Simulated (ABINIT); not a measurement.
Te2Pd (Merenskyite):

```
CELL_PARAMETERS angstrom
4.03650 0.00000 0.00000
-2.01825 3.49571 0.00000
0.00000 0.00000 5.12620
ATOMIC_POSITIONS crystal
Te 0.66667 0.33333 0.75000
Te 0.33333 0.66667 0.25000
Pd 0.00000 0.00000 0.00000
```

Base run:

* Program: ABINIT 10.8.3 (patched build)
* Functional: HCTH407
* Potentials or basis: JTH PAW PBE v2.0
* Cutoff: 626 eV
* k mesh: 8 × 8 × 5
* Occupations: fermi-dirac, width 0.05 eV
* Spin: no spin polarisation

Its results: band gap on the k mesh none (metal or under the smearing width); pressure 8.8 GPa; largest force 0.754 eV/Å.

Q: After a change of settings the same cell gave: band gap on the k mesh none (metal or under the smearing width); pressure 9.8 GPa; largest force 1.159 eV/Å. Which change was it?
A. functional from HCTH407 to PBE; k mesh from 8 × 8 × 5 to 6 × 6 × 4
B. functional from HCTH407 to RPBE
C. functional from HCTH407 to PBEsol; k mesh from 8 × 8 × 5 to 5 × 5 × 3
D. functional from HCTH407 to WC

A: B.

Caveats: the PAW data sets were made with another functional, which shifts forces and pressure a little; spin-orbit coupling is left out, which moves the levels of the heavy elements; the cell's inner coordinates are idealised or old, which leaves forces on the atoms.

Run times: 9 timed runs behind this (inputs of 3 atoms) needed 14 s to 4 min of wall time each (median 3.3 min), on one thread of Intel Xeon 6975P-C (Granite Rapids). Among them: PBEsol single point, 34 s; WC band structure, 3.6 min. Launch command: `abinit run.abi > log 2>&1`. The times give a sense of scale, and aren't a controlled comparison. The hosts were shared with other jobs, which can slow a run.
